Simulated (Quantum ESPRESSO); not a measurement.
# SnS2 (Berndtite-2T) in Quantum ESPRESSO: the effect of functional

The system is SnS2 (Berndtite-2T).

```
CELL_PARAMETERS angstrom
3.63900 0.00000 0.00000
-1.81950 3.15147 0.00000
0.00000 0.00000 5.86800
ATOMIC_POSITIONS crystal
Sn 0.00000 0.00000 0.00000
S 0.66667 0.33333 0.75000
S 0.33333 0.66667 0.25000
```

Alike in all runs:

| Quantity | Value |
| --- | --- |
| Program | Quantum ESPRESSO 7.5 |
| Task | dielectric tensor |
| Cutoff | 925 eV |
| Density cutoff | 7401 eV |
| k mesh | 4 × 4 × 2, shifted |
| Occupations | fermi-dirac, width 0.05 eV |
| Spin | no spin polarisation |

```csv
functional,potentials or basis,pressure (GPa),largest force (eV/Å)
LDA,GBRV 1.5 LDA,-0.3,0.04
PBE,GBRV 1.5 PBE,4.6,0.20
PBEsol,GBRV 1.5 PBEsol,?,?
WC,GBRV 1.5 PBE,1.8,0.10
BLYP,GBRV 1.5 PBE,9.1,0.49
AM05,GBRV 1.5 PBE,1.9,0.02
```

**Question.** What does the run with functional PBEsol give?

**Answer.** Pressure 1.5 GPa; largest force 0.05 eV/Å.

Caveats: all runs use coarse meshes; this functional lacks dispersion, which binds the layers, so the pressure and a relaxed spacing across them are unreliable (some runs); the potentials were made for another functional, which shifts forces and pressure (some runs); the cell is more than 3 GPa from zero pressure, which shifts response properties (some runs).

Run times: 6 timed runs behind this (inputs of 3 atoms) took 8.9 to 11 min of wall time each (median 9.7 min), on one thread of Intel Xeon at 2.5 GHz (Skylake/Cascade Lake). The hosts were shared, so the times are rough.
